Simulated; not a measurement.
# C (Fd-3m): a series of runs

The runs below take C through magnetic field, single point, equation of state, with BLYP+D3(BJ), PBE-PBEsol.

Everything below comes from runs of the program. Logs are shortened: lines on timing, memory, paths and dates and some standing lists are left out, and cuts for length are marked.

## Step 1: Starting point

Symmetry: Fd-3m, No. 227, cubic system. The conventional cell has a = 3.567 Å, b = 3.567 Å, c = 3.567 Å, α = 90.00°, β = 90.00°, γ = 90.00°. C (site symmetry -43m) is surrounded by 4 C at 1.54 Å.

This isn't the form of C at room conditions, which is graphite.

## Step 2: Magnetic field, BLYP+D3(BJ), collinear spin, random start (volume scaled by 1.04)

File input.yaml:

```yaml
crystal:
  lattice:
    - [0.0, 1.806838086, 1.806838086]
    - [1.806838086, 0.0, 1.806838086]
    - [1.806838086, 1.806838086, 0.0]
  atoms:
    - { symbol: C, position: [0.75, 0.75, 0.75], spin: 0.85 }
    - { symbol: C, position: [0.5, 0.5, 0.5], spin: 0.15 }
kpoints:
  mp_grid: { grid: [13, 13, 13] }
scf:
  occupations: { method: cold, width: 0.1 }
hamiltonian:
  xc: blyp
  dispersion: d3bj
  pseudopotentials: { kind: all_electron, lapw: { basis_error: 0.001 } }
magnetization:
  spin_polarized: true
  initial_magnetization: 1.0
  spin_locking: { lock_magnetization: hard }
  magnetic_field: 1000
output:
  forces: true
  stress: true
  eigenvalues: true
```

Potentials or basis: all-electron LAPW, scalar-relativistic.

On the command line:

```
$ dft run input.yaml --threads 1 --pin off --max-ram 2560MiB --backend cpu --events-out ev --progress --plain --runs-dir out
```

Standard output:

```text
Warning: RAYON_NUM_THREADS=1 ignored (pool sized by the plan → 1); use --threads N
LAPW: plane waves up to 10.758 Å⁻¹, error target 1.0e-3 eV per atom; small_component_spin mean_spin; C in spheres of 0.782 Å, 6 of its electrons in bands, Dirac shells [] (how accurate: hamiltonian.pseudopotentials.lapw.basis_error, Limitations)
Engine: dft, x86_64-unknown-linux-gnu
Pseudopotentials: kind: all_electron
Pseudopotential: C, LAPW, valence charge 6, lapw/all_electron/scalar/gaussian/C, Koelling and Harmon's equation, gaussian nucleus
Functional definition: BLYP
  parameter beta = 0.0042
  parameter a = 0.04918
  parameter b = 0.132
  parameter c = 0.2533
  parameter d = 0.349
  exchange = b88_x(beta = beta)
  correlation = lyp_c(a = a, b = b, c = c, d = d)
Crystal: 2 atoms, lattice volume = 11.797 Å³
Basis set: ecut = 440.9312964527229 eV, 259 PW (Γ), exchange–correlation at level 2
Bands: 11, of which v1, the nominal top of the filled ones, is band 6 counted from 1 (5 counted from 0)
Symmetry: 24 space group operations
Space group: F-43m (ITA 216), of the structure as read, at distance tolerance 2.3e-5 Å
Magnetic group: BNS 216.74 (UNI 1576), of the structure as read, at distance tolerance 2.3e-5 Å
k-points: 84 of 2197 (time reversal used)
Non-local potential: C, projectors of the file, none
Initial density: superposition of atomic densities (chi_scale 0.1, normalization cell)
Starting moments: Σ|m| = 1 μB on 2 of 2 sites
Magnetic field: 1000 T along the axis of the moments, on the spin alone (57.8838 meV per μB along it)
Initial wavefunctions: plane waves of lowest kinetic energy (no species holds an atomic orbital)
Functional: x = b88, c = lyp
iter 1 solved again at ethr=8.78e-3 eV; its pass at ethr=1.00e-1 eV (dr2=1.05e0 eV) is discarded
SCF iter   1: F=—  HF=-2072.078994 eV  |F-HF|=—  |Δ(HF+E_count)|=         —  Δρ=6.20e-2 (↑6.20e-2 ↓4.97e-2)  dr2=1.06e0  dr2_m=2.41e-2  M=1.000 μB ∫|m|=1.000 μB  β_m=0.30  ethr=8.78e-3  ⟨swp⟩=2.0  Hψ=13247  notcnv=0
preconditioner: auto → none  [metal: Δε(μ)=0.015 eV  Ē_g=20.464 eV  σ=0.100 eV  W_gap=0.11  n_scr=0 (ndim 8)  ℏωp=30.6 eV  f_vac=0.000  D(μ)=0.71/eV (n_scr^D=8)]
SCF iter   2: F=—  HF=-2071.821171 eV  |F-HF|=—  |Δ(HF+E_count)|=   2.58e-1  S|Δr|=    0.00e0  Δρ=3.98e-2 (↑3.98e-2 ↓3.24e-2)  dr2=4.14e-1  dr2_m=1.41e-2  M=1.000 μB ∫|m|=1.000 μB  β_m=0.55  ethr=8.78e-3  ⟨swp⟩=2.5  Hψ=4806  notcnv=0  defer=2
iter 3 solved again at ethr=6.30e-6 eV; its pass at ethr=3.45e-3 eV (dr2=7.55e-4 eV) is discarded
SCF iter   3: F=—  HF=-2071.695133 eV  |F-HF|=—  |Δ(HF+E_count)|=   1.26e-1  S|Δr|=    0.00e0  Δρ=4.74e-3 (↑4.41e-3 ↓4.74e-3)  dr2=7.44e-4  dr2_m=1.54e-3  M=1.000 μB ∫|m|=1.000 μB  β_m=0.77  ethr=6.30e-6  ⟨swp⟩=2.6  Hψ=9338  notcnv=0
SCF iter   4: F=—  HF=-2071.697478 eV  |F-HF|=—  |Δ(HF+E_count)|=   2.35e-3  S|Δr|=    0.00e0  Δρ=1.12e-3 (↑1.12e-3 ↓6.34e-4)  dr2=2.31e-5  dr2_m=8.24e-5  M=1.000 μB ∫|m|=1.000 μB  β_m=0.89  ethr=6.20e-6  ⟨swp⟩=3.0  Hψ=4589  notcnv=0
SCF iter   5: F=—  HF=-2071.697594 eV  |F-HF|=—  |Δ(HF+E_count)|=   1.15e-4  S|Δr|=    0.00e0  Δρ=4.54e-4 (↑3.20e-4 ↓4.54e-4)  dr2=5.55e-5  dr2_m=5.86e-7  M=1.000 μB ∫|m|=1.000 μB  β_m=0.75  ethr=1.92e-7  ⟨swp⟩=2.5  Hψ=4166  notcnv=0
SCF iter   6: F=—  HF=-2071.697571 eV  |F-HF|=—  |Δ(HF+E_count)|=   2.26e-5  S|Δr|=    0.00e0  Δρ=1.71e-4 (↑1.71e-4 ↓7.59e-5)  dr2=3.89e-6  dr2_m=5.10e-7  M=1.000 μB ∫|m|=1.000 μB  β_m=0.74  ethr=1.92e-7  ⟨swp⟩=3.0  Hψ=4393  notcnv=0
SCF iter   7: F=—  HF=-2071.697571 eV  |F-HF|=—  |Δ(HF+E_count)|=   3.78e-7  S|Δr|=    0.00e0  Δρ=3.03e-5 (↑3.03e-5 ↓1.65e-5)  dr2=1.18e-7  dr2_m=1.89e-8  M=1.000 μB ∫|m|=1.000 μB  β_m=0.86  ethr=3.24e-8  ⟨swp⟩=2.4  Hψ=3999  notcnv=0
SCF iter   8: F=-2071.697571 eV  HF=-2071.697571 eV  |F-HF|=4.44e-10  |Δ(HF+E_count)|=   9.74e-9  S|Δr|=    0.00e0  Δρ=2.76e-6 (↑2.76e-6 ↓1.55e-6)  dr2=9.74e-10  dr2_m=1.90e-10  M=1.000 μB ∫|m|=1.000 μB  ethr=9.84e-10  ⟨swp⟩=2.5  Hψ=4072  notcnv=0
SCF 1 converged in 8 iterations: F = -2071.697571 eV  dr2 = 9.74e-10
this state was not tested for a lower state beside it, because cold or Methfessel-Paxton smearing, or corrected tetrahedra, fill the levels in a way that the test cannot read (fill_not_monotonic; see scf.lower_state_search)
SCF converged after 8 iterations
Magnetization: 1.0000 μB (6.5000 up, 5.5000 down)
Absolute magnetization: 1.0000 μB (∫|ρ↑−ρ↓|)
Spin contamination: 0.0000 ħ² per cell (⟨S²⟩ above its minimum at these occupations)
Per-site moments (μB) at R_I (Å): [(0.3240668658135428, 0.7823838298421942), (0.3240619098374644, 0.7823838298421942)]
Free energy (F): -2071.697571 eV
Harris-Foulkes:  -2071.697571 eV  (|F-HF|=4.44e-10)
Internal energy: -2071.697323 eV  (E = F + TS)
E sigma→0 (E₀):  -2071.697488 eV
Entropy (-TS):   -0.000247 eV (-0.124 meV/atom)
Fermi energy:    14.933416 (↑ 19.615825, ↓ 10.251007) eV
--- Per-component energies (eV) ---
  E_band       = -975.483898
  E_kinetic    = 2072.685011
  E_xc         = -296.095818
  E_zeeman     = -0.057884  (= −μ_B·B·M)
  E_electrostatic = -3847.518582  (all electrons and nuclei)
  E_disp       = -0.710051  (pairwise vdW)
  E_smearing   = -0.000247  (= −TS)
  E_closure    = 0.000000  (closes the sum)
  E_atoms      = -2058.136777  (free atoms, spherical and without spin; not in F)
  Σ components = -2071.697571   (vs F -2071.697571, Δ=0.00e0)
  Basis errors (estimates in eV, not in F): energy 5.9e-4 per atom: plane waves 5.6e-4 (3.5e-4 summed), levels above the bands 0.0e0, relativity 2.5e-8, radial functions 3.8e-5, core shells 0.0e0; eigenvalues (radial functions only) 4.1e-6; not estimated: angular momenta, meshes, grids; target (lapw.basis_error) 1.0e-3; muffin-tin radii C 0.782 Å
--- Forces (eV/Å), atoms counted from 1 ---
  atom   1  C     -0.00000000    -0.00000000    -0.00000000
  atom   2  C      0.00000000     0.00000000    -0.00000000
  max |Σ_I F_I| component: 9.25e-18 eV/Å
--- Stress (GPa, compression-positive) ---
       22.564846       0.000000      -0.000000
        0.000000      22.564846       0.000000
       -0.000000       0.000000      22.564846
  P = ⅓ Tr σ = 22.5648 GPa (225.648 kbar)
--- Band table (eV; the first three rows and the last of 168) ---
  k-point 0 ↑: bands = ["-253.8033", "-253.7935", "-8.0782", "12.4570", "12.4570", "12.4570", "18.1303", "18.1303", "18.1303", "24.8746", "32.0267"]
  k-point 1 ↑: bands = ["-253.8032", "-253.7936", "-7.9210", "11.4783", "12.2046", "12.2046", "18.4633", "18.4633", "18.6903", "25.0367", "32.2722"]
  k-point 2 ↑: bands = ["-253.8029", "-253.7939", "-7.4513", "9.3538", "11.6250", "11.6250", "19.2330", "19.2330", "19.6119", "25.5202", "32.8192"]
  k-point 83 ↓: bands = ["-253.4373", "-253.4364", "1.0946", "2.4868", "5.3813", "6.3065", "23.7132", "23.7891", "25.1271", "26.4499", "33.4056"]
```

It took 23 s on 1 thread of Intel Xeon Platinum 8259CL at 2.50GHz (Skylake/Cascade Lake), shared host; peak memory 0.34 GiB.

Results:

```yaml
Free_energy: -2071.6976 eV
Pressure: 22.6 GPa
Absolute_moment: 1.00 μB per cell
Site_moments: C +0.32 μB
```

Caveat: the total moment is fixed, so each spin has its own Fermi level.

## Step 3: Single point, PBE-PBEsol, collinear spin, random start, 5.33 Å³/atom (volume scaled by 0.94)

File input.yaml:

```yaml
crystal:
  lattice:
    - [0.0, 1.7469644787, 1.7469644787]
    - [1.7469644787, 0.0, 1.7469644787]
    - [1.7469644787, 1.7469644787, 0.0]
  atoms:
    - { symbol: C, position: [0.75, 0.75, 0.75], spin: 0.855 }
    - { symbol: C, position: [0.5, 0.5, 0.5], spin: 0.145 }
kpoints:
  mp_grid: { grid: [13, 13, 13] }
scf:
  occupations: { method: tetrahedron }
hamiltonian:
  xc: { exchange: pbe, correlation: pbesol }
  pseudopotentials: { kind: all_electron, lapw: { basis_error: 0.001 } }
magnetization:
  spin_polarized: true
  initial_magnetization: 1.0
  spin_locking: { lock_magnetization: hard }
output:
  forces: true
  stress: true
  eigenvalues: true
```

Potentials or basis: all-electron LAPW, scalar-relativistic.

On the command line:

```
$ dft run input.yaml --threads 1 --pin off --max-ram 2560MiB --backend cpu --events-out ev --progress --plain --runs-dir out
```

Standard output:

```text
Warning: output.forces, output.stress, relax.cell or npt_langevin: where a Kohn–Sham band that disperses or a degenerate level is filled in part under the method tetrahedron, the forces or the stress that this run publishes need not agree with its energy (scf.occupations.method in the input reference, under Limitations); prefer a smearing scheme for the forces or the stress
Warning: RAYON_NUM_THREADS=1 ignored (pool sized by the plan → 1); use --threads N
LAPW: plane waves up to 11.080 Å⁻¹, error target 1.0e-3 eV per atom; small_component_spin mean_spin; C in spheres of 0.756 Å, 6 of its electrons in bands, Dirac shells [] (how accurate: hamiltonian.pseudopotentials.lapw.basis_error, Limitations)
[... 3 set-up lines as earlier in the session ...]
Functional definition: unnamed
  exchange = pbe_x
  correlation = pbe_c(beta = 0.046)
davidson cushion auto → on  (no smearing: the cushion is to keep the highest requested band from converging to the state above it; pin scf.eigensolver.cushion to override)
Crystal: 2 atoms, lattice volume = 10.663 Å³
Basis set: ecut = 467.7170372410735 eV, 259 PW (Γ), exchange–correlation at level 2
Bands: 11, of which v1, the nominal top of the filled ones, is band 6 counted from 1 (5 counted from 0)
[... 1 set-up line as earlier in the session ...]
Space group: F-43m (ITA 216), of the structure as read, at distance tolerance 2.2e-5 Å
Magnetic group: BNS 216.74 (UNI 1576), of the structure as read, at distance tolerance 2.2e-5 Å
k-points: 84 of 2197 (time reversal used)
[... 2 set-up lines as earlier in the session ...]
Starting moments: Σ|m| = 1 μB on 2 of 2 sites
[... 1 set-up line as earlier in the session ...]
[... 18 lines left out ...]
Spin contamination: 0.0000 ħ² per cell (⟨S²⟩ above its minimum at these occupations)
Per-site moments (μB) at R_I (Å): [(0.3100951643644918, 0.7564577977595194), (0.31009532010941143, 0.7564577977595194)]
Free energy (F): -2070.840683 eV
Harris-Foulkes:  -2070.840683 eV  (|F-HF|=4.23e-11)
Internal energy: -2070.840560 eV  (E = F + TS)
E sigma→0 (E₀):  -2070.840683 eV
Entropy (-TS):   -0.000123 eV (-0.062 meV/atom)
Fermi energy:    16.359602 (↑ 21.391468, ↓ 11.327737) eV
--- Per-component energies (eV) ---
  E_band       = -960.551163
  E_kinetic    = 2076.960187
  E_xc         = -298.171662
  E_electrostatic = -3849.629085  (all electrons and nuclei)
  E_smearing   = -0.000123  (= −TS)
  E_closure    = 0.000000  (closes the sum)
  E_atoms      = -2056.970086  (free atoms, spherical and without spin; not in F)
  Σ components = -2070.840683   (vs F -2070.840683, Δ=0.00e0)
  Basis errors (estimates in eV, not in F): energy 6.4e-4 per atom: plane waves 5.9e-4 (3.7e-4 summed), levels above the bands 0.0e0, relativity 1.5e-8, radial functions 4.5e-5, core shells 0.0e0; eigenvalues (radial functions only) 4.5e-6; not estimated: angular momenta, meshes, grids; target (lapw.basis_error) 1.0e-3; muffin-tin radii C 0.756 Å
--- Forces (eV/Å), atoms counted from 1 ---
  atom   1  C     -0.00000000    -0.00000000     0.00000000
  atom   2  C      0.00000000     0.00000000     0.00000000
  max |Σ_I F_I| component: 1.85e-17 eV/Å
--- Stress (GPa, compression-positive) ---
       74.115404      -0.000000       0.000000
       -0.000000      74.115404       0.000000
        0.000000       0.000000      74.115404
  P = ⅓ Tr σ = 74.1154 GPa (741.154 kbar)
--- Band table (eV; the first three rows and the last of 168) ---
  k-point 0 ↑: bands = ["-251.5945", "-251.5789", "-8.1227", "13.9706", "13.9706", "13.9706", "19.8547", "19.8547", "19.8547", "28.7126", "34.3469"]
  k-point 1 ↑: bands = ["-251.5943", "-251.5790", "-7.9530", "12.8825", "13.6809", "13.6809", "20.2355", "20.2355", "20.5266", "28.8135", "34.6173"]
  k-point 2 ↑: bands = ["-251.5938", "-251.5795", "-7.4456", "10.5559", "13.0264", "13.0264", "21.0997", "21.0997", "21.6720", "29.1035", "35.2161"]
  k-point 83 ↓: bands = ["-251.3357", "-251.3343", "1.8130", "3.3100", "5.8255", "6.8400", "25.5250", "25.7036", "27.8785", "29.1266", "36.2277"]
```

It took 18 s on 1 thread of Intel Xeon Platinum 8259CL at 2.50GHz (Skylake/Cascade Lake), shared host; peak memory 0.34 GiB.

What came out:

```yaml
Free_energy: -2070.8407 eV
Pressure: 74.1 GPa
Absolute_moment: 1.00 μB per cell
Site_moments: C +0.31 μB
```

Caveat: the total moment is fixed, so each spin has its own Fermi level; with tetrahedron occupations forces and stress needn't match the slope of the energy.

## Step 4: Single point, PBE-PBEsol, collinear spin, random start, 5.44 Å³/atom (volume scaled by 0.96)

input.yaml, as its differences from that of step 3:

```diff
@@ -2,5 +2,5 @@
   lattice:
-    - [0.0, 1.7469644787, 1.7469644787]
-    - [1.7469644787, 0.0, 1.7469644787]
-    - [1.7469644787, 1.7469644787, 0.0]
+    - [0.0, 1.7592674508, 1.7592674508]
+    - [1.7592674508, 0.0, 1.7592674508]
+    - [1.7592674508, 1.7592674508, 0.0]
   atoms:
```

On the command line:

```
$ dft run input.yaml --threads 1 --pin off --max-ram 2560MiB --backend cpu --events-out ev --progress --plain --runs-dir out
```

Wall time 19 s (1 thread of Intel Xeon Platinum 8259CL at 2.50GHz (Skylake/Cascade Lake), shared host); peak memory 0.34 GiB.

Results (log left out):

```yaml
Free_energy: -2070.9368 eV
Pressure: 62.0 GPa
Absolute_moment: 1.00 μB per cell
Site_moments: C +0.31 μB
```

Caveat: the total moment is fixed, so each spin has its own Fermi level; with tetrahedron occupations forces and stress needn't match the slope of the energy.

## Step 5: Single point, PBE-PBEsol, collinear spin, random start, 5.56 Å³/atom (volume scaled by 0.98)

input.yaml, as its differences from that of step 4:

```diff
@@ -2,5 +2,5 @@
   lattice:
-    - [0.0, 1.7592674508, 1.7592674508]
-    - [1.7592674508, 0.0, 1.7592674508]
-    - [1.7592674508, 1.7592674508, 0.0]
+    - [0.0, 1.7714007132, 1.7714007132]
+    - [1.7714007132, 0.0, 1.7714007132]
+    - [1.7714007132, 1.7714007132, 0.0]
   atoms:
```

On the command line:

```
$ dft run input.yaml --threads 1 --pin off --max-ram 2560MiB --backend cpu --events-out ev --progress --plain --runs-dir out
```

Wall time 20 s (1 thread of Intel Xeon Platinum 8259CL at 2.50GHz (Skylake/Cascade Lake), shared host); peak memory 0.34 GiB.

It converged, with:

| Property | Result |
| --- | --- |
| Free energy | -2071.0165 eV |
| Pressure | 50.9 GPa |
| Absolute moment | 1.00 μB per cell |
| Site moments | C +0.31 μB |

Caveat: the total moment is fixed, so each spin has its own Fermi level; with tetrahedron occupations forces and stress needn't match the slope of the energy.

## Step 6: Single point, PBE-PBEsol, collinear spin, random start, 5.67 Å³/atom

input.yaml, as its differences from that of step 5:

```diff
@@ -2,5 +2,5 @@
   lattice:
-    - [0.0, 1.7714007132, 1.7714007132]
-    - [1.7714007132, 0.0, 1.7714007132]
-    - [1.7714007132, 1.7714007132, 0.0]
+    - [0.0, 1.78337, 1.78337]
+    - [1.78337, 0.0, 1.78337]
+    - [1.78337, 1.78337, 0.0]
   atoms:
```

Potentials or basis: all-electron LAPW, scalar-relativistic.

On the command line:

```
$ dft run input.yaml --threads 1 --pin off --max-ram 2560MiB --backend cpu --events-out ev --progress --plain --runs-dir out
```

Wall time 20 s (1 thread of Intel Xeon Platinum 8259CL at 2.50GHz (Skylake/Cascade Lake), shared host); peak memory 0.34 GiB.

It converged, with:

| Item | Value |
| --- | --- |
| Free energy | -2071.0812 eV |
| Pressure | 40.7 GPa |
| Absolute moment | 1.00 μB per cell |
| Site moments | C +0.31 μB |

Caveat: the total moment is fixed, so each spin has its own Fermi level; with tetrahedron occupations forces and stress needn't match the slope of the energy.

## Step 7: Single point, PBE-PBEsol, collinear spin, random start, 5.79 Å³/atom (volume scaled by 1.02)

input.yaml, as its differences from that of step 6:

```diff
@@ -2,5 +2,5 @@
   lattice:
-    - [0.0, 1.78337, 1.78337]
-    - [1.78337, 0.0, 1.78337]
-    - [1.78337, 1.78337, 0.0]
+    - [0.0, 1.7951807415, 1.7951807415]
+    - [1.7951807415, 0.0, 1.7951807415]
+    - [1.7951807415, 1.7951807415, 0.0]
   atoms:
```

On the command line:

```
$ dft run input.yaml --threads 1 --pin off --max-ram 2560MiB --backend cpu --events-out ev --progress --plain --runs-dir out
```

Run time: 20 s. Hardware: 1 thread of Intel Xeon Platinum 8259CL at 2.50GHz (Skylake/Cascade Lake), shared host; peak memory 0.34 GiB.

The run converged. Its results:

```yaml
Free_energy: -2071.1321 eV
Pressure: 31.4 GPa
Absolute_moment: 1.00 μB per cell
Site_moments: C +0.32 μB
```

Caveat: the total moment is fixed, so each spin has its own Fermi level; with tetrahedron occupations forces and stress needn't match the slope of the energy.

## Step 8: Single point, PBE-PBEsol, collinear spin, random start, 5.90 Å³/atom (volume scaled by 1.04)

input.yaml, as its differences from that of step 7:

```diff
@@ -2,5 +2,5 @@
   lattice:
-    - [0.0, 1.7951807415, 1.7951807415]
-    - [1.7951807415, 0.0, 1.7951807415]
-    - [1.7951807415, 1.7951807415, 0.0]
+    - [0.0, 1.806838086, 1.806838086]
+    - [1.806838086, 0.0, 1.806838086]
+    - [1.806838086, 1.806838086, 0.0]
   atoms:
```

On the command line:

```
$ dft run input.yaml --threads 1 --pin off --max-ram 2560MiB --backend cpu --events-out ev --progress --plain --runs-dir out
```

Wall time 20 s (1 thread of Intel Xeon Platinum 8259CL at 2.50GHz (Skylake/Cascade Lake), shared host); peak memory 0.34 GiB.

Results (log left out):

```yaml
Free_energy: -2071.1705 eV
Pressure: 23.0 GPa
Absolute_moment: 1.00 μB per cell
Site_moments: C +0.32 μB
```

Caveat: the total moment is fixed, so each spin has its own Fermi level; with tetrahedron occupations forces and stress needn't match the slope of the energy.

## Step 9: Single point, PBE-PBEsol, collinear spin, random start, 6.01 Å³/atom (volume scaled by 1.06)

input.yaml, as its differences from that of step 8:

```diff
@@ -2,5 +2,5 @@
   lattice:
-    - [0.0, 1.806838086, 1.806838086]
-    - [1.806838086, 0.0, 1.806838086]
-    - [1.806838086, 1.806838086, 0.0]
+    - [0.0, 1.8183469191, 1.8183469191]
+    - [1.8183469191, 0.0, 1.8183469191]
+    - [1.8183469191, 1.8183469191, 0.0]
   atoms:
```

Potentials or basis: all-electron LAPW, scalar-relativistic.

On the command line:

```
$ dft run input.yaml --threads 1 --pin off --max-ram 2560MiB --backend cpu --events-out ev --progress --plain --runs-dir out
```

Wall time 20 s (1 thread of Intel Xeon Platinum 8259CL at 2.50GHz (Skylake/Cascade Lake), shared host); peak memory 0.34 GiB.

It converged, with:

```
Free energy     : -2071.1974 eV
Pressure        : 15.2 GPa
Absolute moment : 1.00 μB per cell
Site moments    : C +0.32 μB
```

Caveat: the total moment is fixed, so each spin has its own Fermi level; with tetrahedron occupations forces and stress needn't match the slope of the energy.

## Step 10: Equation of state, PBE-PBEsol, collinear spin, random start

No new run: the results of the series are fitted here.

Results:

```yaml
Equilibrium_volume: "6.27 Å³/atom (rough: see the caveat)"
Bulk_modulus: 337 GPa (rough)
```

Energy against volume, from the lowest point:
```tsv
volume (Å³/atom)	energy (meV/atom)
5.332	178.36
5.445	130.28
5.558	90.44
5.672	58.10
5.785	32.63
5.899	13.45
6.012	0.00
```

Caveat: the minimum lies near or beyond the end of the volumes run; the total moment is fixed, so each spin has its own Fermi level; with tetrahedron occupations forces and stress needn't match the slope of the energy.
